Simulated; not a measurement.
Wanted: the native input for a run.

| Quantity | Value |
| --- | --- |
| Task | single point |
| Functional | PBE0 |
| Potentials or basis | built-in PAW |
| Cutoff | 420 eV (not typed: the program's choice for these potentials) |
| k mesh | 6 × 6 × 4 |
| Occupations | fermi-dirac, width 0.05 eV |
| Spin | no spin polarisation |

TePd:

```
Te Pd
1.0
     4.15210    0.00000    0.00000
    -2.07605    3.59582    0.00000
     0.00000    0.00000    5.67190
Te Pd
2 2
Direct
  0.66667 0.33333 0.75000
  0.33333 0.66667 0.25000
  0.00000 0.00000 0.50000
  0.00000 0.00000 0.00000
```

These files were run (other wordings do the same):

input

```
crystal:
  lattice:
    - [4.1521, 0.0, 0.0]
    - [-2.07605, 3.5958240791, 0.0]
    - [0.0, 0.0, 5.6719]
  atoms:
    - { symbol: Te, position: [0.6666666667, 0.3333333333, 0.75] }
    - { symbol: Te, position: [0.3333333333, 0.6666666667, 0.25] }
    - { symbol: Pd, position: [0.0, 0.0, 0.5] }
    - { symbol: Pd, position: [0.0, 0.0, 0.0] }
hamiltonian:
  xc: pbe0
  pseudopotentials: { kind: paw }
kpoints:
  mp_grid: { grid: [6, 6, 4] }
scf:
  occupations: { method: fermi_dirac, width: 0.05 }
output:
  forces: true
  stress: true
  eigenvalues: true
```

Results of the run:

```
Pressure               : 0.8 GPa
Band gap on the k mesh : none (metal or under the smearing width)
```

Caveat: the PAW data sets come from PBE, with cores solved anew for the run's functional, which leaves a small shift of forces and pressure; the thresholds are loose for stress.

Run time: 53 s on 1 × NVIDIA H100 80GB HBM3 with 2 threads of AMD EPYC 7R13 Processor (Zen 3), on a shared host, peak memory 3.4 GiB.
